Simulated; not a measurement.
Al3GaN4: sound and stiffness along [100], [110] and [111]

All numbers below come from DFT PBE, scalar-relativistic, plane waves, PAW. Settings: 420 eV plane-wave cutoff, Γ-centred 6×6×6 mesh, fixed occupations. No spin polarisation.

The cell, relaxed at this level:
```xyz
8
Lattice="4.4386 0.0000 0.0000 0.0000 4.4386 0.0000 0.0000 0.0000 4.4386" Properties=species:S:1:pos:R:3 pbc="T T T"
Al    2.2193    2.2193    0.0000
Al    2.2193    0.0000    2.2193
Al    0.0000    2.2193    2.2193
Ga    0.0000    0.0000    0.0000
N     3.3026    3.3026    1.1361
N     3.3026    1.1361    3.3026
N     1.1361    3.3026    3.3026
N     1.1361    1.1361    1.1361
```

With ions relaxed, on the cubic axes: C11 = 274.5, C12 = 144.4, C44 = 167.7 GPa. The density is 3.925 g/cm³.

Q: Is the crystal stable against strain, and how anisotropic is it?

A: Born's conditions hold: C11 + 2C12 = 563.4, C11 − C12 = 130.1 and C44 = 167.7 GPa are all positive. B = (C11 + 2C12)/3 = 187.8 GPa. The two shear moduli are C44 and C′ = (C11 − C12)/2 = 65.0 GPa, so Zener's ratio is A = C44/C′ = 2.58: the tetragonal shear C′ is the soft one, as in many fcc and bcc metals and zincblende crystals. The Cauchy pressure C12 − C44 is -23.2 GPa; it would vanish for pair forces between atoms on inversion centres at zero pressure, and a negative value is usual with directional bonding, though many-body forces give one in some ionic oxides too.

Q: Give the sound speeds along the three symmetry directions.

A: The Christoffel equation gives ρv² for each branch:
| direction | branch | ρv² | GPa | v (m/s) |
| --- | --- | --- | --- | --- |
| [100] | L | C11 | 274.5 | 8363 |
| [100] | T (×2) | C44 | 167.7 | 6536 |
| [110] | L | (C11 + C12 + 2C44)/2 | 377.1 | 9802 |
| [110] | T, u ∥ [001] | C44 | 167.7 | 6536 |
| [110] | T, u ∥ [1-10] | (C11 − C12)/2 | 65.0 | 4070 |
| [111] | L | (C11 + 2C12 + 4C44)/3 | 411.4 | 10237 |
| [111] | T (×2) | (C11 − C12 + C44)/3 | 99.2 | 5028 |

In a piezoelectric crystal some branches stiffen further, which is left out.

Q: How does Young's modulus depend on direction?

A: Inverting gives S11 = 5.718, S12 = -1.971, S44 = 5.964 TPa⁻¹. Along a unit vector (l, m, n), 1/E = S11 − 2(S11 − S12 − S44/2)(l²m² + m²n² + n²l²), where the last bracket is 0, 1/4 and 1/3 for [100], [110] and [111]: E = 175, 297 and 388 GPa. With A > 1 the body diagonal is stiffest. For a film on (001), the biaxial modulus is C11 + C12 − 2C12²/C11 = 267 GPa and the normal strain is −2C12/C11 = -1.05 times the in-plane one.

Cost: 2 runs of about 9.8 core-minutes in all, on Arm Neoverse V1 (shared hosts).

The elastic anisotropy follows from the tetrahedral bond network. The bonds lie along or close to the ⟨111⟩ directions, so a tetragonal shear leaves their lengths almost unchanged to first order and is resisted mainly by bond-angle bending, which is cheap: hence C′ of only 65.0 GPa. The shear governed by C44 also stretches and compresses bonds, and it stays much stiffer even though nitrogen can shift to relieve part of the strain. The same geometry makes [111] the direction of highest Young's modulus and fastest longitudinal sound, while the slowest wave, along [110] with [1-10] polarisation, is pure C′ motion. Ga and Al are isovalent and form similar sp³ bonds with nitrogen, so the anisotropy is probably a property of the zincblende-type framework more than of this particular cation order. Positive elastic moduli establish stability only against small homogeneous strains; they don't show that this cubic ordered arrangement is favoured over wurtzite-type structures, the usual ground state of both parent nitrides, or over separation into them.
